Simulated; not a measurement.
**One relaxed cell of SiO2 at several levels**

A database entry relaxed whole under r2SCAN at zero pressure (P3_221, No. 154):

```
Si O
1.0
     4.92148    0.00000    0.00000
    -2.46074    4.26213    0.00000
     0.00000    0.00000    5.41522
Si O
3 6
Direct
  0.46888 0.00000 0.66667
  0.00000 0.46888 0.33333
  0.53112 0.53112 0.00000
  0.41326 0.26915 0.78449
  0.73085 0.14411 0.45116
  0.85589 0.58674 0.11783
  0.26915 0.41326 0.21551
  0.14411 0.73085 0.54884
  0.58674 0.85589 0.88217
```

Its volume is 12.62 Å³ an atom, +0.3 % against the entry's 12.58, a measured cell (2012, 298 K).

Single points on this cell with plane-wave PAW DFT (r2SCAN 500 eV, hybrids 420 eV; fermi-dirac occupations of width 0.020 eV; no moments): r2SCAN on a 6×6×6 Γ-centred mesh; HSE06 on a 6×6×2 Γ-centred mesh; PBE0 on a 6×6×2 Γ-centred mesh.

Question: How do gap, pressure and charges move from level to level?

Answer: The runs give:

| level | gap (eV), or kind | pressure (GPa) | Bader charge of Si (e) | Bader charge of O (e) |
| --- | --- | --- | --- | --- |
| r2SCAN | 6.60 | 0.0 | +3.37 | -1.68 |
| HSE06 | 7.78 | 0.1 | +3.35 | -1.68 |
| PBE0 | 8.55 | 0.0 | +3.35 | -1.68 |

Under r2SCAN the gap is 6.60 eV, over mesh and band path. HSE06 moves it by +1.18 eV and PBE0 by +1.95 eV; PBE0 keeps its exact exchange at long range, which widens the gap over HSE06's by 0.77 eV on their common mesh.

Caveats: the relaxation kept the start's symmetry; HSE06 is read on its mesh and at the zone's corners, PBE0 on its mesh alone; hybrid pressures are good to a few tenths of a GPa; pressure is positive in compression.

Timing: 4 timed runs behind this (inputs of 9 atoms) took 15 to 66 s of wall time each, on 4 threads of AMD EPYC 9R45 (Zen 5). Launch command: `dft run input.yaml --threads 4 --pin off --max-ram 10240MiB --backend cpu --events-out ev --progress --plain --runs-dir out`. The hosts were shared with other jobs. The program was a development build.
